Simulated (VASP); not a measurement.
Runs of VASP 6.6.1 on GaP. It takes space group F-43m (No. 216, cubic). The conventional cell has a = 5.451 Å, b = 5.451 Å, c = 5.451 Å, α = 90.00°, β = 90.00°, γ = 90.00°. Around Ga (site symmetry -43m) lie 4 P at 2.36 Å. P (site symmetry -43m) is surrounded by 4 Ga at 2.36 Å. 

```tsv
task	level	cell	k mesh	cutoff (eV)	smearing	grid for exact exchange (PRECFOCK)	exchange at q = 0	ions in elastic constants	mesh quality	gap on the mesh (eV)	pressure (GPa)	relaxed volume (Å³/atom)
relaxation of cell and atoms	TPSSh	relaxed	4 × 4 × 4	600	gaussian 0.05 eV	Normal	default	-	coarse	2.26	0.1	20.46
relaxation of cell and atoms	r2SCAN+rVV10	relaxed	8 × 8 × 8	600	gaussian 0.05 eV	-	-	-	not flagged	1.84	0.0	20.06
relaxation of cell and atoms	SCAN	relaxed	8 × 8 × 8	600	gaussian 0.05 eV	-	-	-	not flagged	(a)	0.1	(b)
relaxation of cell and atoms	r2SCAN	relaxed	8 × 8 × 8	600	gaussian 0.05 eV	-	-	-	not flagged	1.90	0.0	-
single point	r2SCAN	as given	8 × 8 × 8	520	fermi-dirac 0.05 eV	-	-	-	not flagged	1.90	0.0	-
relaxation of the atoms	r2SCAN	atoms relaxed from: atoms moved at random, drawn with an rms of 0.02 Å	8 × 8 × 8	520	gaussian 0.05 eV	-	-	-	not flagged	1.90	0.0	-
```

Alike in all rows: potentials or basis VASP PAW PBE potentials, release 64 (Ga_d, P); no spin polarisation.

**Question.** Estimate the missing entries.

**Answer.** (a) 1.87; (b) 20.16.

Caveats: some runs use coarse meshes; the PAW data sets were made with another functional, which shifts forces and pressure a little; the relaxation stopped at its first step, so nothing moved (some runs).

A k mesh can miss the band edges, and the runs leave out spin-orbit coupling on Ga.

Cost: 6 timed runs behind this (inputs of 2 atoms) took 61 s to 15 min of wall time each (median 3.6 min), on one MPI rank of AMD EPYC 9R14 (Zen 4). Of these: r2SCAN single point, 61 s; r2SCAN cell relaxation, 71 s; SCAN cell relaxation, 2.3 min; r2SCAN relaxation, 15 min; TPSSh cell relaxation, 15 min. Launch command: `mpirun -np 1 vasp_std > vasp.out`. This isn't a like-for-like benchmark. The hosts were shared with other jobs, which can slow a run.
